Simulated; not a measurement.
# GaCuSe2: band edges up the ladder, part 2 of 2

Aim: the gap, band edges and levels at named points of GaCuSe2.

unnamed code; DFT PBEsol, scalar-relativistic, plane waves, PAW. The steps go on from the part before. Steps at another level of theory say so in their titles or inputs.

## 3. Levels with HSE06

The input, input.yaml:

```yaml
crystal:
  lattice:
    - [-2.7841624368, 2.7841624368, 5.539007802]
    - [2.7841624368, -2.7841624368, 5.539007802]
    - [2.7841624368, 2.7841624368, -5.539007802]
  atoms:
    - { symbol: Ga, position: [0.5, 0.5, 0.0] }
    - { symbol: Ga, position: [0.25, 0.75, 0.5] }
    - { symbol: Cu, position: [0.0, 0.0, 0.0] }
    - { symbol: Cu, position: [0.75, 0.25, 0.5] }
    - { symbol: Se, position: [0.375, 0.3667888985, 0.4917888985] }
    - { symbol: Se, position: [0.6332111015, 0.125, 0.0082111015] }
    - { symbol: Se, position: [0.875, 0.8832111015, 0.5082111015] }
    - { symbol: Se, position: [0.1167888985, 0.625, 0.9917888985] }
basis:
  ecutwfc: 420
kpoints:
  mp_grid: { grid: [4, 4, 4] }
  band_path:
    path:
      - [0.0, 0.0, 0.0]
      - [0.0, 0.0, 0.5]
      - [0.25, 0.25, 0.25]
      - [0.0, 0.5, 0.0]
      - [0.5, 0.5, -0.5]
      - [0.3131633556, 0.6868366444, -0.3131633556]
      - [-0.3131633556, 0.3131633556, 0.3131633556]
      - [-0.1263267113, 0.1263267113, 0.5]
      - [0.5, 0.5, -0.1263267113]
    npoints: 1
hamiltonian:
  xc: hse06
scf:
  occupations: { method: gaussian, width: 0.01 }
  n_extra_bands: 7
output:
  eigenvalues: true
```

Launch:

```console
dft run input.yaml --threads 4 --pin off --max-ram 10240MiB --backend cpu --events-out ev --progress --plain --runs-dir out
```

Output:

```text
Warning: RAYON_NUM_THREADS=4 ignored (pool sized by the plan → 4); use --threads N
scf.n_extra_bands = 7 over 64 filled bands (N_el = 128.0): the run solves 71 bands
Engine: dft, x86_64-unknown-linux-gnu
Pseudopotentials: kind: paw
Pseudopotential: Ga, paw, valence charge 13, recommended cutoff 420 eV (normal), Ga.paw
Pseudopotential: Cu, paw, valence charge 19, recommended cutoff 420 eV (normal), Cu.paw
Pseudopotential: Se, paw, valence charge 16, recommended cutoff 420 eV (normal), Se.paw
Functional definition: HSE06
  parameter a = 0.25
  parameter omega = 0.11/bohr
  exchange = pbe_x - a*pbe_x_sr(omega) + a*exact_x_sr(omega)
  correlation = pbe_c
Crystal: 8 atoms, lattice volume = 171.744 Å³
Basis set: ecut = 420 eV, 3411 PW (Γ)
Bands: 71, of which v1, the nominal top of the filled ones, is band 64 counted from 1 (63 counted from 0)
Symmetry: 8 space group operations
Space group: I-42d (ITA 122), of the structure as read, at distance tolerance 5.6e-5 Å
k-points: 13 of 64 (time reversal used)
Non-local potential: Ga, projectors of the file, l = 0: 2, l = 1: 2, l = 2: 3, l = 3: 1
Non-local potential: Cu, projectors of the file, l = 0: 3, l = 1: 2, l = 2: 3, l = 3: 1
Non-local potential: Se, projectors of the file, l = 0: 2, l = 1: 2, l = 2: 3, l = 3: 1
PAW form: soft (Blöchl's): semilocal exchange-correlation on the pseudo side does not see the compensation charge
PAW frozen core: Ga, regenerated for the run's functional, and the local potential with it (the file was generated under x = pbe(κ = 0.804, μ = 0.2195149727645171), c = pbe(β = 0.06672455060314922))
PAW frozen core: Cu, regenerated for the run's functional, and the local potential with it (the file was generated under x = pbe(κ = 0.804, μ = 0.2195149727645171), c = pbe(β = 0.06672455060314922))
PAW frozen core: Se, regenerated for the run's functional, and the local potential with it (the file was generated under x = pbe(κ = 0.804, μ = 0.2195149727645171), c = pbe(β = 0.06672455060314922))
PAW one-centre angular grid: Ga, 590 points (default); XC on 64 Gauss nodes
PAW one-centre angular grid: Cu, 590 points (default); XC on 64 Gauss nodes
PAW one-centre angular grid: Se, 590 points (default); XC on 64 Gauss nodes
Initial density: superposition of atomic densities (neutral atoms: chi_scale 0, normalization atom), corrected by the library's trained network
Initial wavefunctions: pseudopotential atomic-orbital guess
Functional: x = pbe(κ = 0.804, μ = 0.2195149727645171), c = pbe(β = 0.06672455060314922), warm-up for x = pbe(κ = 0.804, μ = 0.2195149727645171) + 0.25 (exact − pbe) at short range (hse, ω = 0.20786987370883472 Å⁻¹), c = pbe(β = 0.06672455060314922); HSE06 as pw.x's `hse` composes it (authors' and Libxc's form: `xc: wpbeh`)
SCF iter   1: F=—  HF=-42696.420497 eV  |F-HF|=—  |Δ(HF+E_count)|=         —  Δρ=8.96e-4  dr2=1.58e-3  ethr=1.77e-3  ⟨swp⟩=6.8  Hψ=3651  notcnv=0
preconditioner: auto → none  [insulator: Δε(μ)=0.186 eV  Ē_g=11.005 eV  σ=0.010 eV  W_gap=1.00  n_scr=60 (ndim 8)  ℏωp=24.0 eV  f_vac=0.119  D(μ)=0.00/eV (n_scr^D=0)]
SCF iter   2: F=—  HF=-42696.421146 eV  |F-HF|=—  |Δ(HF+E_count)|=   6.49e-4  Δρ=1.28e-3  dr2=2.48e-3  ethr=1.23e-6  ⟨swp⟩=4.7  Hψ=3437  notcnv=0  defer=1
SCF iter   3: F=—  HF=-42696.420972 eV  |F-HF|=—  |Δ(HF+E_count)|=   1.74e-4  Δρ=1.05e-3  dr2=1.38e-3  ethr=1.23e-6  ⟨swp⟩=4.2  Hψ=2504  notcnv=0  defer=1
SCF iter   4: F=—  HF=-42696.420772 eV  |F-HF|=—  |Δ(HF+E_count)|=   2.00e-4  Δρ=3.56e-4  dr2=1.73e-4  ethr=1.07e-6  ⟨swp⟩=3.1  Hψ=1908  notcnv=0
iter 5 solved again at ethr=3.25e-9 eV; its pass at ethr=1.35e-7 eV (dr2=4.16e-6 eV) is discarded
SCF iter   5: F=—  HF=-42696.420778 eV  |F-HF|=—  |Δ(HF+E_count)|=   5.55e-6  Δρ=8.12e-5  dr2=4.65e-6  ethr=3.25e-9  ⟨swp⟩=3.8  Hψ=4297  notcnv=0
SCF iter   6: F=-42696.420783 eV  HF=-42696.420783 eV  |F-HF|=4.17e-7  |Δ(HF+E_count)|=   5.09e-6  Δρ=1.82e-5  dr2=3.38e-7  ethr=3.25e-9  ⟨swp⟩=4.0  Hψ=2350  notcnv=0
SCF 1 stopped early in 6 iterations: F = -42696.420783 eV  dr2 = 3.38e-7
Initial density: handed on by an earlier stage of this run
Initial wavefunctions: those handed on with the density
Functional: x = pbe(κ = 0.804, μ = 0.2195149727645171) + 0.25 (exact − pbe) at short range (hse, ω = 0.20786987370883472 Å⁻¹), c = pbe(β = 0.06672455060314922); HSE06 as pw.x's `hse` composes it (authors' and Libxc's form: `xc: wpbeh`)
Exchange kernel: α = 0.2500, screened, ω = 0.2079 Å⁻¹, Wigner–Seitz truncation, v(0) = 1046.6142 eV·Å³, q-mesh 4×4×4, nearest image of the exchange supercell L = 22.27 Å, pair-density grid 32×32×32, without the augmentation charges, whose exchange is taken in its separable form by FFT convolution over the k-point mesh (sized by the pseudopotential files, 40×40×30 at the most), smooth part of the exact exchange by density-matrix convolution
Frozen-core exchange: fock
SCF iter   1: F=—  HF=-42702.437144 eV  |F-HF|=—  |Δ(HF+E_count)|=         —  Δρ=3.18e-2  dr2=1.29e0  ethr=2.64e-9  ⟨swp⟩=13.6  Hψ=5750  notcnv=0
preconditioner: auto → none  [insulator: Δε(μ)=1.546 eV  Ē_g=13.398 eV  σ=0.010 eV  W_gap=1.00  n_scr=60 (ndim 8)  ℏωp=24.0 eV  f_vac=0.119  D(μ)=0.00/eV (n_scr^D=0)]
SCF iter   2: F=—  HF=-42702.552401 eV  |F-HF|=—  |Δ(HF+E_count)|=   1.15e-1  Δρ=3.60e-2  dr2=1.71e0  ethr=2.64e-9  ⟨swp⟩=8.9  Hψ=5389  notcnv=0
SCF iter   3: F=—  HF=-42702.153111 eV  |F-HF|=—  |Δ(HF+E_count)|=   3.99e-1  Δρ=3.58e-3  dr2=1.66e-2  ethr=2.64e-9  ⟨swp⟩=8.2  Hψ=5164  notcnv=0
SCF iter   4: F=—  HF=-42702.206167 eV  |F-HF|=—  |Δ(HF+E_count)|=   5.31e-2  Δρ=2.47e-3  dr2=5.64e-3  ethr=2.64e-9  ⟨swp⟩=6.0  Hψ=4748  notcnv=0
SCF iter   5: F=—  HF=-42702.205246 eV  |F-HF|=—  |Δ(HF+E_count)|=   9.22e-4  Δρ=6.97e-4  dr2=9.94e-4  ethr=2.64e-9  ⟨swp⟩=5.2  Hψ=4013  notcnv=0
SCF iter   6: F=—  HF=-42702.206284 eV  |F-HF|=—  |Δ(HF+E_count)|=   1.04e-3  Δρ=3.91e-4  dr2=1.91e-4  ethr=2.64e-9  ⟨swp⟩=5.1  Hψ=3909  notcnv=0
SCF iter   7: F=-42702.206226 eV  HF=-42702.206246 eV  |F-HF|=2.03e-5  |Δ(HF+E_count)|=   3.75e-5  Δρ=1.38e-4  dr2=3.24e-5  ethr=2.64e-9  ⟨swp⟩=4.0  Hψ=2638  notcnv=0
SCF 2 stopped early in 7 iterations: F = -42702.206226 eV  dr2 = 3.24e-5
hybrid outer 1: dexx = +6.507e-2 eV, tail = 6.79e-4 eV
Exchange kernel: α = 0.2500, screened, ω = 0.2079 Å⁻¹, Wigner–Seitz truncation, v(0) = 1046.6142 eV·Å³, q-mesh 4×4×4, nearest image of the exchange supercell L = 22.27 Å, pair-density grid 32×32×32, without the augmentation charges, whose exchange is taken in its separable form by FFT convolution over the k-point mesh (sized by the pseudopotential files, 40×40×30 at the most), smooth part of the exact exchange by density-matrix convolution
Frozen-core exchange: fock
SCF iter   1: F=—  HF=-42702.206503 eV  |F-HF|=—  |Δ(HF+E_count)|=         —  Δρ=1.66e-4  dr2=4.11e-5  ethr=2.65e-6  ⟨swp⟩=5.8  Hψ=1977  notcnv=0
preconditioner: auto → none  [insulator: Δε(μ)=1.353 eV  Ē_g=13.123 eV  σ=0.010 eV  W_gap=1.00  n_scr=60 (ndim 8)  ℏωp=24.0 eV  f_vac=0.124  D(μ)=0.00/eV (n_scr^D=0)]
iter 2 solved again at ethr=1.97e-9 eV; its pass at ethr=2.69e-8 eV (dr2=2.52e-6 eV) is discarded
SCF iter   2: F=—  HF=-42702.206505 eV  |F-HF|=—  |Δ(HF+E_count)|=   2.05e-6  Δρ=4.02e-5  dr2=3.05e-6  ethr=1.97e-9  ⟨swp⟩=2.0  Hψ=4702  notcnv=0
SCF iter   3: F=—  HF=-42702.206509 eV  |F-HF|=—  |Δ(HF+E_count)|=   3.70e-6  Δρ=2.42e-5  dr2=8.04e-7  ethr=1.97e-9  ⟨swp⟩=4.4  Hψ=2181  notcnv=0  defer=2
SCF iter   4: F=—  HF=-42702.206509 eV  |F-HF|=—  |Δ(HF+E_count)|=   1.43e-7  Δρ=1.02e-5  dr2=1.45e-7  ethr=5.72e-10  ⟨swp⟩=3.1  Hψ=1967  notcnv=0
SCF iter   5: F=-42702.206509 eV  HF=-42702.206509 eV  |F-HF|=1.75e-8  |Δ(HF+E_count)|=   1.49e-8  Δρ=3.41e-6  dr2=3.47e-8  ethr=1.03e-10  ⟨swp⟩=4.0  Hψ=2244  notcnv=0
SCF 3 converged in 5 iterations: F = -42702.206509 eV  dr2 = 3.47e-8
hybrid outer 2: dexx = +5.176e-6 eV, tail = 3.16e-7 eV, Δε = 1.05e-2 eV (about 4.14e-4 eV left of the loop's levels)
NSCF: frozen V_eff on 9 k-points
hybrid SCF converged: 2 outer / 12 inner (+6 warm-up), last move |dexx| = 5.18e-6 eV, tail = 3.16e-7 eV
Stability not checked: this state was not tested for a lower state beside it, because the functional holds exact exchange (a hybrid, or Hartree-Fock), whose exchange loop this test does not read (fock_operator; see scf.lower_state_search)
Free energy (F): -42702.206510 eV
Frozen-core exchange: fock
Harris-Foulkes:  -42702.206510 eV  (|F-HF|=1.75e-8)
Internal energy: -42702.206510 eV  (E = F + TS)
E sigma→0 (E₀):  -42702.206510 eV
Fermi energy:    8.982165 eV
--- Per-component energies (eV) ---
  E_band       = -2969.007387
  E_kinetic    = 1305.589418
  E_local      = -24935.028183  (includes V_loc(G=0)·N_el)
  E_nonlocal   = -711.941448
  E_hartree    = 11720.314837
  E_xc         = -587.088449
  E_vxc        = -588.314003  (∫ρ·V_xc dr)
  E_exx        = -588.630549  (= α·E_x^exact, valence–valence)
  E_paw        = -14541.507646  (= ΣΔE_a)
  E_vpaw       = -302.695141  (= ΣTr[D̂ρ^β])
  E_aug_tail   = -0.002018  (compensation charges beyond the density's cutoff)
  E_ewald      = -14359.402513
  E_core_change = -4.509959  (= ΣΔE_core)
  E_smearing   = -0.000000  (= −TS)
  E_closure    = -0.000000  (closes the sum)
  Σ components = -42702.206510   (vs F -42702.206510, Δ=-1.46e-11)
--- Band table (eV; the first three rows and the last of 13) ---
  k-point 0: bands = ["-108.6918", "-108.6918", "-64.5443", "-64.5440", "-64.5249", "-64.5249", "-64.5246", "-64.5246", "-43.2920", "-43.2920", "-43.2918", "-43.2918", "-43.2915", "-43.2915", "-43.2915", "-43.2915", "-43.2299", "-43.2299", "-43.2298", "-43.2298", "-43.2010", "-43.2007", "-43.2006", "-43.2006", "-43.1885", "-43.1884", "-43.1884", "-43.1884", "-9.7131", "-9.7103", "-9.7103", "-9.6243", "-9.6098", "-9.6098", "-9.5600", "-9.5555", "-9.5533", "-9.5428", "-7.4496", "-5.7200", "-5.7191", "-5.7191", "0.2347", "1.6579", "3.0232", "3.3039", "3.3542", "3.9459", "3.9459", "4.3225", "4.3225", "4.4952", "4.5013", "4.5013", "5.3834", "5.4256", "5.5101", "5.9086", "6.0526", "6.0526", "6.1250", "8.2331", "8.2331", "8.3063", "9.6580", "11.1161", "11.4993", "13.3557", "13.3557", "13.7436", "14.2068"]
  k-point 1: bands = ["-108.6918", "-108.6918", "-64.5443", "-64.5440", "-64.5248", "-64.5248", "-64.5246", "-64.5246", "-43.2919", "-43.2919", "-43.2918", "-43.2918", "-43.2915", "-43.2915", "-43.2915", "-43.2915", "-43.2299", "-43.2299", "-43.2298", "-43.2298", "-43.2009", "-43.2007", "-43.2006", "-43.2006", "-43.1885", "-43.1884", "-43.1884", "-43.1884", "-9.7162", "-9.7156", "-9.6981", "-9.6296", "-9.6208", "-9.6126", "-9.5576", "-9.5531", "-9.5531", "-9.5441", "-7.0828", "-5.9721", "-5.9306", "-5.7446", "0.4689", "1.3354", "2.6950", "3.2523", "3.3107", "3.8752", "4.1144", "4.3016", "4.3092", "4.5312", "4.6403", "4.9304", "5.4703", "5.6237", "5.6906", "5.8005", "6.0778", "6.5445", "6.5682", "6.6557", "7.4841", "8.0405", "11.0442", "11.4717", "12.6269", "13.0392", "13.6432", "13.7587", "13.8710"]
  k-point 2: bands = ["-108.6918", "-108.6918", "-64.5442", "-64.5442", "-64.5247", "-64.5247", "-64.5247", "-64.5247", "-43.2919", "-43.2919", "-43.2919", "-43.2919", "-43.2915", "-43.2915", "-43.2915", "-43.2915", "-43.2299", "-43.2299", "-43.2299", "-43.2299", "-43.2008", "-43.2008", "-43.2007", "-43.2007", "-43.1884", "-43.1884", "-43.1884", "-43.1884", "-9.7196", "-9.7196", "-9.6660", "-9.6660", "-9.6178", "-9.6178", "-9.5541", "-9.5541", "-9.5482", "-9.5482", "-6.3648", "-6.3648", "-6.0344", "-6.0344", "0.7295", "0.7295", "2.5361", "2.5361", "3.7712", "3.7712", "4.3262", "4.3262", "4.5503", "4.5503", "4.7197", "4.7197", "5.5316", "5.5316", "5.8459", "5.8459", "6.6584", "6.6584", "7.2797", "7.2797", "7.6803", "7.6803", "10.4718", "10.4718", "12.9080", "12.9080", "14.1551", "14.1551", "14.4319"]
  k-point 12: bands = ["-108.6918", "-108.6918", "-64.5441", "-64.5441", "-64.5248", "-64.5248", "-64.5247", "-64.5247", "-43.2920", "-43.2920", "-43.2918", "-43.2918", "-43.2915", "-43.2915", "-43.2915", "-43.2915", "-43.2299", "-43.2299", "-43.2298", "-43.2298", "-43.2009", "-43.2009", "-43.2006", "-43.2006", "-43.1884", "-43.1884", "-43.1884", "-43.1884", "-9.7151", "-9.7151", "-9.6744", "-9.6744", "-9.6026", "-9.6026", "-9.5620", "-9.5620", "-9.5442", "-9.5442", "-6.6993", "-6.6993", "-5.7414", "-5.7414", "0.8996", "0.8996", "3.4057", "3.4057", "4.1268", "4.1268", "4.2912", "4.2912", "4.4235", "4.4235", "4.6849", "4.6849", "5.3779", "5.3779", "5.5792", "5.5792", "6.5343", "6.5343", "6.8173", "6.8173", "7.1360", "7.1360", "11.0368", "11.0368", "11.1059", "11.1059", "12.2115", "12.2115", "13.4754"]
```

Run time: 5.3 min. Hardware: 4 threads of Intel Xeon at 2.70GHz, shared host; peak memory 4.3 GiB.

Levels at named points, in eV from the top of the last band filled by count:

```csv
point,band 62,band 63,band 64,band 65,band 66,band 67
Γ,-0.07,-0.07,0.00,1.35,2.81,3.19
X,-1.03,-0.63,-0.63,2.17,2.17,4.60
P,-1.04,-0.84,-0.84,2.57,2.57,4.39
N,-1.52,-1.48,-0.72,3.29,3.66,4.23
M,-1.49,-1.17,-1.17,2.73,2.73,2.80
S,-1.55,-0.93,-0.75,2.93,3.51,3.52
S_0,-1.55,-0.93,-0.75,2.93,3.51,3.52
R,-1.07,-0.86,-0.86,2.46,2.46,5.10
G,-1.07,-0.86,-0.86,2.46,2.46,5.10
```

## 4. All levels side by side

```csv
level,k mesh,gap (eV),least direct gap (eV),top at,bottom at,CPU time (s)
PBEsol on the hybrid's mesh,4×4×4,0.12,0.12,Γ,Γ,28
HSE06,4×4×4,1.35,1.35,Γ,Γ,1100
```

Gaps are by band count over the mesh and the named points; a gap of 0 means that the bands overlap or touch.

## 5. What came out

The summary covers parts 1 to 2.

| quantity | value |
| --- | --- |
| gap, HSE06 | 1.35 eV, direct |

In words: At HSE06 the gap is 1.35 eV, from Γ to Γ. Against the measured gap of GaCuSe2, 1.72 eV (“Growth and anisotropy of transport properties of CuGaSe2 single crystals”, 2018, pmc:6251020), the calculated 1.35 eV is off by -0.37 eV. 2 values of this kind are on record in papers (1.7 to 1.72 eV); this one was drawn at random among those near their median. That is HSE06, the nearest rung, at the geometry relaxed with PBEsol, without temperature or excitons.
